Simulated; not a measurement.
# AlAs: what symmetry allows forces and stress to be

```
Al As
1.0
     4.09473    0.00000    0.00000
    -2.04736    3.54614    0.00000
     0.00000    0.00000    7.12422
Al As
2 2
Cartesian
  0.0000 2.3641 -0.0601
  2.0474 1.1820 3.5020
  0.0000 2.3641 2.7388
  2.0474 1.1820 6.3009
```

Level of theory: DFT PBE, scalar-relativistic, plane waves, PAW.

Cutoff 420 eV; k points 9×9×4 on the computed 4-atom cell (Γ-centred); Gaussian smearing, width 0.02 eV; no spin polarisation.

This distorted cell has space group P6_3mc, with 12 operations.

Q: Without a calculation: in which directions can each atom feel a force?

A: A force must be left unchanged by every operation that keeps its atom in place, so it lies in the space that those operations leave fixed. Atoms that the group maps onto each other feel forces of one size.
```
atom site symmetry operations at the site equivalent to atom allowed force (Cartesian)
 Al1            3m.                       6                   1   along (0.00, 0.00, 1.00)
 Al2            3m.                       6                   1   along (0.00, 0.00, 1.00)
 As3            3m.                       6                   3   along (0.00, 0.00, 1.00)
 As4            3m.                       6                   3   along (0.00, 0.00, 1.00)
```

That leaves 2 independent force components of 12, tied by 1 condition that the forces sum to zero, so 1 remains. A relaxation in this cell that keeps the symmetry moves the atoms in these directions alone.

Q: And the stress tensor?

A: It must be invariant under the point group, which leaves 2 independent components: yz, xz, xy vanish; xx = yy.

Q: Do the computed values obey this?

A: Yes. Forces (eV/Å):
```
Al1  0.000  0.000  0.751
Al2  0.000  0.000  0.751
As3  0.000  0.000 -0.751
As4  0.000  0.000 -0.751
```

Stress (GPa, compression positive, xx yy zz yz xz xy): -1.88 -1.88 -8.38 0.00 0.00 0.00. The program imposes the same operations on density, forces and stress, so this confirms the analysis and is no independent test of the calculation.

This wurtzite form isn't the usual stable structure of the compound.

Time and hardware: the PBE single point behind this (4 atoms in its input) took 8 s of wall time on one thread (processor not recorded). Launch command: `dft run input.yaml --threads 1 --pin off --max-ram 1331MiB --backend cpu --events-out ev --progress --plain --runs-dir out`. The program was a development build.
